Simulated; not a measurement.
# Which way does MgSe + CdTe ⇌ MgTe + CdSe run?

Plane-wave DFT with scalar-relativistic PAW potentials, cutoff 500 eV, Γ-centred meshes chosen by cell and gap, Gaussian smearing with energies taken to zero width. Every cell was relaxed (cell and atoms) in a run of its own, within the symmetry of its start. Functional: r2SCAN.

Total energies hold large constants for each element; a whole number of eV per atom of each element is taken off below, which cancels in a balanced reaction.

```csv
compound,lowest structure computed,structures tried,V (Å³/atom),gap on mesh (eV),"E (eV per formula unit, common shift removed)"
MgSe,P6_3mc,2,26.30,3.34,-3.4785
CdTe,F-43m,6,35.25,1.17,-1.1402
MgTe,P6_3mc,2,33.81,3.16,-2.3516
CdSe,F-43m,2,28.84,1.04,-1.8360
```

**Question.** Work out the reaction energy at 0 K.

**Answer.** ΔE = E(MgTe) + E(CdSe) − E(MgSe) − E(CdTe) = 0.431 eV, or 42 kJ per mole of reaction (108 meV/atom). The left side is lower: Mg takes Se and Cd takes Te. Pauling's electronegativities (Mg 1.31, Cd 1.69; Se 2.55, Te 2.1) would pair Mg with Se, the most ionic bond; the result follows that. All four are computed as solids; where they are solids at ordinary conditions entropy changes little. A lower structure that wasn't tried would shift the value, and mixed crystals may lie lower than either side. This functional puts MgSe lowest in P6_3mc, which isn't its usual phase at room temperature. This functional puts CdSe lowest in F-43m, which isn't its usual phase at room temperature.

Spin-orbit coupling is left out, which matters for the bands of heavy elements.

Time and hardware: 4 timed runs behind this (r2SCAN cell relaxation; inputs of 2 to 4 atoms) needed 6.8 to 41 s of wall time each, on 1 to 8 threads of various Arm Neoverse and Intel Xeon processors. Launch command of the longest: `dft run input.yaml --threads 1 --pin off --max-ram 2560MiB --backend cpu --events-out ev --progress --plain --runs-dir out`. The hosts were shared with other jobs. The program was a development build.
